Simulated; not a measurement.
BW:

```xyz
4
Lattice="1.5809 -4.2411 0.0000 1.5809 4.2411 0.0000 0.0000 0.0000 3.0951" Properties=species:S:1:pos:R:3 pbc="T T T"
W     1.5809    3.0145    0.7738
W     1.5809   -3.0145    2.3213
B     1.5809    0.5176    0.7738
B     1.5809   -0.5176    2.3213
```

The cell comes from a database or a generator and needn't be the stable form of this composition.

Base run:

| Item | Value |
| --- | --- |
| Program | unnamed code |
| Functional | r2SCAN |
| Potentials or basis | built-in PAW |
| Cutoff | 500 eV (not typed: the program's choice for these potentials) |
| k mesh | 9 × 9 × 9 |
| Occupations | fermi-dirac, width 0.05 eV |
| Spin | no spin polarisation |
| Hubbard terms | W d U = 1 eV |

Its results: band gap on the k mesh none (metal or under the smearing width); pressure -0.9 GPa; largest force 0.023 eV/Å.

Problem. After a change of settings the same cell gave: band gap on the k mesh none (metal or under the smearing width); pressure 5.2 GPa; largest force 0.183 eV/Å. Which change was it?
A. hubbard terms from W d U = 1 eV to none; hubbard projectors from ortho-atomic (the default) to none
B. hubbard terms from W d U = 1 eV to W d U = 8 eV
C. hubbard terms from W d U = 1 eV to W d U = 5 eV

Solution. B.

Caveats: U without spin polarisation on a metal has little footing; the PAW data sets come from PBE, with cores solved anew for the run's functional, which leaves a small shift of forces and pressure; the U is typed as a test and isn't derived for this compound; the density of states is complete only up to the lowest level of the last band computed.

Cost: 8 timed runs behind this (inputs of 4 atoms) needed 17 to 28 s of wall time each (median 25 s), on 2 threads of Intel Xeon Platinum 8375C (Ice Lake). Launch command: `dft run input.yaml --threads 2 --pin off --max-ram 5632MiB --backend cpu --events-out ev --progress --plain --runs-dir out`. The hosts were shared with other jobs. The program was a development build.
